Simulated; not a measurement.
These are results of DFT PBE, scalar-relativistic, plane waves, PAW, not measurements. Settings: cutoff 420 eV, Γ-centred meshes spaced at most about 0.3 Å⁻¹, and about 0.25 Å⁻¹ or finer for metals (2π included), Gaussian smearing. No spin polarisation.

These are static total energies at zero pressure.

Problem. Which of these relaxed structures of Al₄W is the lowest in energy?
A. Space group F-43m (No. 216), cubic, a = 7.189 Å. Around Al lie 6 Al at 2.54 Å and 3 W at 2.98 Å; W has 12 Al at 2.98 Å.
B. Space group I4/mmm (No. 139), tetragonal, a = 4.875 Å, c = 8.480 Å. Around Al on a site of symmetry 4mm lies 1 W at 2.57 Å; around Al on a site of symmetry mmm lie 2 W at 2.44 Å; W is surrounded by 6 Al at 2.44–2.57 Å.
C. Space group Pm-3m (No. 221), cubic, a = 4.922 Å. Al on a site of symmetry 4/mmm has 2 W at 2.46 Å and 12 Al at 3.48 Å; Al on a site of symmetry m-3m has 12 Al at 3.48 Å (long contacts); W has 6 Al at 2.46 Å.

Solution. A. The next of these, B, lies 159 meV/atom higher. Counting all near atoms (those within 1.25 times the shortest distance at each site; a plus sign parts nearer from farther groups; a slash parts the counts of unlike sites): A has Al 6+3, W 12; B has Al 1+4/2+4, W 6; C has Al 2/12+8, W 6. All come from invented guesses. The lowest form computed isn't among them: it has space group Cm (No. 8), 16.2 Å³/atom, is reached from a Materials Project cell and lies 0.65 eV/atom below the best shown. Even the lowest of the cells shown lies +0.50 eV/atom against the elements.

Spin–orbit coupling, which can matter for W, is left out. Cells relaxed within their symmetry can be saddle points. Some candidate types were left out of the draw beforehand, so a known form may be missing.
